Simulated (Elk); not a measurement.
## Band structure of V

```xyz
1
Lattice="0.0000 1.8964 1.8964 1.8964 0.0000 1.8964 1.8964 1.8964 0.0000" Properties=species:S:1:pos:R:3 pbc="T T T"
V     0.0000    0.0000    0.0000
```

The conventional cell has a = 3.793 Å, b = 3.793 Å, c = 3.793 Å, α = 90.00°, β = 90.00°, γ = 90.00°. Around V (atom 1) lie 12 V at 2.68 Å.

The cell is the one relaxed in the Materials Project (mp-8632), not relaxed further here; entries there can be hypothetical.

Spin polarisation is left out, and whether a magnetic state lies lower isn't shown here.

Computed with Elk 11.2.3 with local patches, DFT, PBE, all-electron APW+lo, Dirac cores, scalar-relativistic bands.

The runs use a Γ-centred 15×15×15 k mesh, Fermi–Dirac smearing of 0.0816 eV, R·Kmax = 8 on the mean sphere radius, lmax = 10, no spin polarisation; no run of a second program bears this one out, and levels, gaps and moments can depend on Elk's basis and start.

Points in fractions of the reciprocal vectors of this cell: Γ (0, 0, 0), X (0.5, 0, 0.5), U (0.625, 0.25, 0.625), K (0.375, 0.375, 0.75), L (0.5, 0.5, 0.5), W (0.5, 0.25, 0.75). The path joins them by straight lines in the order Γ–X–U–K–Γ–L–W–X; legs that retrace an earlier one aren't tabulated. Energies are in eV from the Fermi level.

List the levels at Γ between -20 and 10 eV.

-6.90, 0.16 (×3), 1.96 (×2).

List the levels at W between -20 and 10 eV.

-2.36, -1.03 (×2), 1.64, 3.46, 9.54 (×2).

List the levels at L between -20 and 10 eV.

-3.39, 0.04 (×2), 0.82, 3.15 (×2), 9.18.

What is the band gap?

none: with an odd electron count and no spin polarisation the bands can't all be full, a metal in this set-up (spin order or a larger cell could open a gap).

Run time: the Elk run behind this needed 26 s on one thread (processor not recorded).
